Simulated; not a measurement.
## GaN: Ca on a Ga site

All numbers are calculated (PBE, collinear spin where a state has unpaired electrons to hold, no spin-orbit coupling; PAW set soft_2, 420 eV, k-mesh 2×2×2 shifted by half a step), not measured.

The relaxed host crystal (Kohn–Sham gap 1.71 eV over the whole zone):

```
Ga N
1.0
     3.21836    0.00000    0.00000
    -1.60918    2.78718    0.00000
     0.00000    0.00000    5.24311
Ga N
2 2
Cartesian
  1.6092 0.9291 2.6170
  0.0000 1.8581 5.2386
  1.6092 0.9291 4.5923
  0.0000 1.8581 1.9707
```

Supercell of 36 atoms, rows of the matrix [[2,1,1],[-1,1,1],[-1,-2,1]] times the cell vectors; Ca on a Ga site at (0.667, 0.333, 0.499) in fractions of the cell above. Atoms are relaxed at the host's cell; charged cells sit in a uniform background.

Question: How does the lattice relax around the defect, and where do the electrons go?

Answer: Distances from the Ca atom (Å), by shell of the perfect crystal:

| shell | perfect crystal | charge 0 | charge -1 |
| --- | --- | --- | --- |
| 4 N | 1.97 | 2.23 (2.22 to 2.24) | 2.22 (2.21 to 2.24) |
| 12 Ga | 3.22 | 3.25 (3.21 to 3.30) | 3.24 (3.23 to 3.26) |
| 1 N | 3.27 | 3.16 | 3.26 |

| charge | moment of the cell (μB) | moment on Ca (μB) | gap of the cell on the mesh (eV) | carriers |
| --- | --- | --- | --- | --- |
| 0 | 1.00 | 0.03 | 0.00 | in a band of the host or near its edge |
| -1 | 0.00 | 0.00 | 2.93 | none in the bands |

On this mesh the host's own supercell has a gap of 3.09 eV.

Question: What do these numbers say about the valence and the carriers?

Answer: At charge 0 a carrier lies in a band of the host or at its edge (levels aligned by the semicore states), so it isn't shown to be bound to the defect (semilocal functionals spread carriers too far and can miss a bound one), and no level is taken from that state.

No formation energy is given for the neutral state, since the neutral cell holds a carrier in a band.

No transition between neighbouring charges can be given. Lowest charge for a Fermi level at mid gap: -1, at the conduction band bottom: -1 (among the charges 0, -1). With the Fermi level at the valence band top the state -1 costs 2.09 eV, and 1.23 eV with the Fermi level at mid gap, which lies 0.86 eV above the valence band top; atoms are taken from and to the elements' standard states.

Caveats: semilocal functionals make gaps too small, which shifts levels too; small supercell, so energies and levels can be off by tenths of an eV; the atoms kept the symmetry of the start, so a distorted state could lie lower.

Time and hardware: 6 of the runs behind this took 1.7 to 74 s of wall time each (median 12 s), on 8 threads of Arm Neoverse V2. Among them: PBE single point (36 atoms), 4.4 s; PBE cell relaxation (4 atoms), 5.9 s; PBE phonon run, 18 s; PBE relaxation (2 runs, 36 atoms), 20 to 74 s each. Launch command: `dft run input.yaml --threads 8 --pin off --max-ram 16384MiB --backend cpu --events-out ev --progress --plain --runs-dir out`. Each time covers all that its run computed. The machines were shared with other jobs. The program was a development build.
